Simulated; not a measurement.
# In2Au under changes of volume

One of the cells (22.907 Å³/atom); the others are scaled copies at fixed shape and fractional positions:

```xyz
3
Lattice="0.0000 3.2510 3.2510 3.2510 0.0000 3.2510 3.2510 3.2510 0.0000" Properties=species:S:1:pos:R:3 pbc="T T T"
Au    0.0000    0.0000    0.0000
In    4.8765    4.8765    4.8765
In    1.6255    1.6255    1.6255
```

- Program: an electronic-structure code
- Functional: r2SCAN
- Potentials or basis: built-in PAW
- Cutoff: 500 eV (not typed: the program's choice for these potentials)
- k mesh: 7 × 7 × 7
- Occupations: fermi-dirac, width 0.05 eV
- Spin: no spin polarisation

```tsv
volume (Å³/atom)	energy over the lowest point (meV/atom)	pressure (GPa)
21.532	50.30	8.5
21.990	29.49	6.2
22.448	14.98	4.2
22.907	5.70	2.5
23.365	?	?
23.823	0.00	-0.2
24.281	2.11	-1.2
```

Question: What does the run at 23.365 Å³/atom give?

Answer: Energy over the lowest point 0.90 meV/atom; pressure 1.0 GPa.

Worked out: A Birch-Murnaghan fit of order 3 (a polynomial in V^(-2/3)) to the other rows has its minimum at 23.73 Å³/atom with B0 = V·E''(V) = 59 GPa (rough, since the energies scatter). It gives 0.98 meV/atom at 23.365 Å³/atom, against the run's 0.90, and -dE/dV = 1.0 GPa, against 1.0.

Energies are extrapolated to zero smearing.

Caveats: the PAW data sets come from PBE, with cores solved anew for the run's functional, which leaves a small shift of forces and pressure.

Run times: 7 timed runs behind this (r2SCAN single point; inputs of 3 atoms) needed 3.5 to 4.5 s of wall time each (median 3.7 s), on one thread of Intel Xeon at 2.3 GHz. Launch command: `dft run input.yaml --threads 1 --pin off --max-ram 3584MiB --backend cpu --events-out ev --progress --plain --runs-dir out`. The hosts were shared, so the times are rough. The program was a development build.
